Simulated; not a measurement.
Clean, relaxed (110) surface of AlCo, space group Pm-3m (No. 221) (top face towards +c; atoms held fixed, by place in the list: 1, 2, 3, 4):

```
CELL_PARAMETERS angstrom
2.82259 0.00000 0.00000
0.00000 3.99174 0.00000
0.00000 0.00000 22.98761
ATOMIC_POSITIONS crystal
Al 0.00000 0.50000 0.36976
Co 0.50000 0.00000 0.36976
Al 0.00000 0.00000 0.45659
Co 0.50000 0.50000 0.45659
Al 0.00000 0.50000 0.54335
Co 0.50000 0.00000 0.54261
Al 0.00000 0.00000 0.63448
Co 0.50000 0.50000 0.62641
```

Computed with an electronic-structure code, DFT PBEsol, scalar-relativistic, plane waves, PAW. Plane waves to 420 eV, a k mesh through Γ of 10×7×1 on the computed 8-atom cell and Gaussian smearing (0.10 eV); no spin polarisation. A dipole correction removes the field between periodic images along c.

E_ads counts from the clean slab and the free adsorbate (spin-polarised where it has unpaired electrons); negative means bound. Heights count from the highest slab atom after relaxation. Δp counts per cell along +c. With the adsorbate the cell is lengthened along c to keep the vacuum.

An adsorbate (one adsorbate per 11.3 Å²) relaxed from the hollow (Al-Co-Al) at (0.50, 0.17) site binds with -5.20 eV, its anchoring atom 0.78 Å over the highest slab atom; the slab's dipole changes by -0.061 e·Å and the work function by +1.01 eV.

Q: Which adsorbate is it? It is a single non-metal or semimetal atom.

A: N (atom). The answer isn't unique; the calculation gave this one.

Each end is the local minimum or symmetric point that its start leads to. The slab is only 6.0 Å thick, so the energies aren't converged with thickness.

Spin polarisation was left out, and a magnetic state may lie lower.

Cost: 4 runs of about 53 core-minutes in all, on Intel Xeon Processor @ 2.50GHz (Skylake/Cascade Lake) (shared hosts).